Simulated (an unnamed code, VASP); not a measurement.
# MoSe2 in VASP and in the unnamed code

The input INCAR:

```
SYSTEM = MoSe2
PREC = Accurate
ENCUT = 600
EDIFF = 1E-6
ISMEAR = -1
SIGMA = 0.05
LREAL = .False.
LASPH = .True.
NELM = 60
ALGO = Normal
ISIF = 3
LWAVE = .False.
LCHARG = .False.
GGA = PE
IBRION = 2
NSW = 60
EDIFFG = -0.01
```

File KPOINTS:

```
Automatic mesh
0
Gamma
  9 9 2
  0 0 0
```

File POSCAR:

```
MoSe2
1.0
    3.2880000000      0.0000000000      0.0000000000
   -1.6440000000      2.8474915276      0.0000000000
    0.0000000000      0.0000000000     12.9000000000
Mo Se
2 4
Direct
    0.6666666667      0.3333333333      0.7500000000
    0.3333333333      0.6666666667      0.2500000000
    0.6666666667      0.3333333333      0.3750000000
    0.3333333333      0.6666666667      0.8750000000
    0.6666666667      0.3333333333      0.1250000000
    0.3333333333      0.6666666667      0.6250000000
```

input.yaml

```yaml
crystal:
  lattice:
    - [3.288, 0.0, 0.0]
    - [-1.644, 2.8474915276, 0.0]
    - [0.0, 0.0, 12.9]
  atoms:
    - { symbol: Mo, position: [0.6666666667, 0.3333333333, 0.75] }
    - { symbol: Mo, position: [0.3333333333, 0.6666666667, 0.25] }
    - { symbol: Se, position: [0.6666666667, 0.3333333333, 0.375] }
    - { symbol: Se, position: [0.3333333333, 0.6666666667, 0.875] }
    - { symbol: Se, position: [0.6666666667, 0.3333333333, 0.125] }
    - { symbol: Se, position: [0.3333333333, 0.6666666667, 0.625] }
hamiltonian:
  xc: pbe
  pseudopotentials: { kind: paw }
kpoints:
  mp_grid: { grid: [9, 9, 2] }
scf:
  occupations: { method: fermi_dirac, width: 0.05 }
output:
  forces: true
  stress: true
  write_density: true
  write_potential: true
  elf: true
  volumetric_format: npy
relax:
  f_tol: 0.01
  max_steps: 40
  cell: { stress_tol: 0.05 }
```

Alike in both runs: task relaxation of cell and atoms; functional PBE; k mesh 9 × 9 × 2; occupations fermi-dirac, width 0.05 eV; no spin polarisation.

```csv
,VASP,unnamed code
version,VASP 6.6.1,unnamed code
potentials or method,"VASP PAW PBE potentials, release 54 (Mo_sv, Se)",unnamed-code PAW
plane-wave cutoff (eV),600,420
valence electrons in the cell,52,92
```

VASP gave:

* gap on the k mesh at the Fermi level, each at its own relaxed structure (eV): 1.38
* relaxed volume (Å³/atom): 23.29
* relaxed cell length with the largest relative difference (Å): 14.611
* energy change over the relaxation (meV/atom): -42

Q: What did the unnamed code give for the same quantities?

A: gap on the k mesh at the Fermi level, each at its own relaxed structure (eV): 1.43; relaxed volume (Å³/atom): 24.16; relaxed cell length with the largest relative difference (Å): 15.184; energy change over the relaxation (meV/atom): -41.

The two sets of potentials don't hold the same shells in valence.

Caveats: the volume moved by over 15 %; this functional lacks dispersion, which binds the layers, so the pressure and a relaxed spacing across them are unreliable, and here the layers came unbound; an odd mesh through Γ misses points on the zone boundary, where band edges often lie (VASP); the volume moved by +16 % from the deposited cell, more than functionals usually miss (VASP); odd divisions of the mesh miss points on the zone boundary, where band edges often lie, so the gap on the mesh can be too wide (unnamed code); the plane-wave basis is chosen anew once the cell has moved, so the energies of steps on either side of that aren't comparable (unnamed code); the volume moved by +20 % from the deposited cell, more than functionals usually miss (unnamed code). Zero-point motion and thermal expansion aren't in these numbers. PBE usually gives volumes a little too large and moduli too small.

Cost of the runs:

- unnamed code: 106 s of wall time on 2 threads of an Intel Xeon at 2.5 GHz (Skylake/Cascade Lake), started by `dft run input.yaml --threads 2 --pin off --max-ram 5632MiB --backend cpu --events-out ev --progress --plain --runs-dir out`.

Each run was timed once on a shared host, so it is rough. The unnamed code's time covers its whole relaxation, of 14 steps. The unnamed code was a development build. These times show the scale of the cost.
